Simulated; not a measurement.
**LaTaO4 (Cmc2_1): a single-point run**

Wanted: a converged single-point run for LaTaO4 (Cmc2_1), and a check of what comes out. The structure is shown as the input types it.

Program: an electronic-structure code. Level of theory: DFT r2SCAN, scalar-relativistic, plane waves, PAW. These are calculated values, not measurements.

**1. The structure to begin with**

The structure is orthorhombic, space group Cmc2_1 (No. 36). The conventional cell has a = 3.162 Å, b = 11.770 Å, c = 4.519 Å, α = 90.00°, β = 90.00°, γ = 90.00°. Around La (site symmetry m) lie 7 O at 1.91 to 2.19 Å. Ta (site symmetry m) is surrounded by 6 O at 1.52 to 1.68 Å. O (site symmetry m) is surrounded by 1 Ta at 1.63 Å and 3 La at 1.91 to 1.96 Å. O (site symmetry m) is surrounded by 1 Ta at 1.52 Å and 3 La at 2.03 to 2.19 Å. Around O (site symmetry m) lie 2 Ta at 1.59 Å and 1 La at 2.14 Å. O (site symmetry m) is surrounded by 2 Ta at 1.54 to 1.68 Å.

Coordinates:

```cif
data_structure
_symmetry_space_group_name_H-M 'Cmc2_1'
_symmetry_Int_Tables_number 36
_cell_length_a 3.1617
_cell_length_b 11.7700
_cell_length_c 4.5192
_cell_angle_alpha 90.000
_cell_angle_beta 90.000
_cell_angle_gamma 90.000
_cell_volume 168.18
loop_
_atom_site_label
_atom_site_type_symbol
_atom_site_symmetry_multiplicity
_atom_site_Wyckoff_symbol
_atom_site_fract_x
_atom_site_fract_y
_atom_site_fract_z
_atom_site_occupancy
La1 La 4 a 0.50000 0.67126 0.82822 1
Ta1 Ta 4 a 0.50000 0.91486 0.78100 1
O1 O 4 a 0.50000 0.80104 0.57459 1
O2 O 4 a 0.50000 0.83677 0.04789 1
O3 O 4 a 0.00000 0.91351 0.74813 1
O4 O 4 a 0.50000 0.96930 0.43817 1
```

**2. The run**

input.yaml

```yaml
crystal:
  lattice:
    - [1.58086069, -5.88498844, 0.0]
    - [1.58086069, 5.88498844, 0.0]
    - [0.0, 0.0, 4.51921676]
  atoms:
    - { symbol: La, position: [0.8287436255, 0.1712563745, 0.828215667] }
    - { symbol: La, position: [0.1712563745, 0.8287436255, 0.328215667] }
    - { symbol: Ta, position: [0.5851360236, 0.4148639764, 0.7810008364] }
    - { symbol: Ta, position: [0.4148639764, 0.5851360236, 0.2810008364] }
    - { symbol: O, position: [0.6989642364, 0.3010357636, 0.5745945937] }
    - { symbol: O, position: [0.3010357636, 0.6989642364, 0.0745945937] }
    - { symbol: O, position: [0.6632260181, 0.3367739819, 0.0478878304] }
    - { symbol: O, position: [0.3367739819, 0.6632260181, 0.5478878304] }
    - { symbol: O, position: [0.0864940884, 0.9135059116, 0.7481312935] }
    - { symbol: O, position: [0.9135059116, 0.0864940884, 0.2481312935] }
    - { symbol: O, position: [0.5307045733, 0.4692954267, 0.4381697789] }
    - { symbol: O, position: [0.4692954267, 0.5307045733, 0.9381697789] }
basis:
  ecutwfc: 500
  ecutrho_ratio: 4
kpoints:
  mp_grid: { grid: [6, 6, 4] }
hamiltonian:
  xc: r2scan
scf:
  occupations: { method: gaussian, width: 0.05 }
  max_iter: 80
output:
  forces: true
  stress: true
```

On the command line:

```
$ dft run input.yaml --threads 4 --pin off --max-ram 8192MiB --backend cpu --events-out ev --progress --plain --runs-dir out
```

**Question.** How will this run end, and is anything wrong with its input?

This run ends as converged. It gives a pressure of 548 GPa and a largest force of 25.0 eV/Å, which is large; a structure far from rest gives such values too, whatever the setting.

The structure was scaled down until the atoms press into each other. The shortest distance in the input is 1.52 Å, between atoms 4 (Ta) and 8 (O).

What to do: use the intended lattice or bond lengths.

Time and hardware: of two timed runs behind this (inputs of 12 atoms), the shorter took 9.9 s of wall time and the longer 2.2 min, on 4 threads of Arm Neoverse V2. Of these: r2SCAN single point, 2.2 min. The hosts were shared, so the times are rough. The program was a development build.
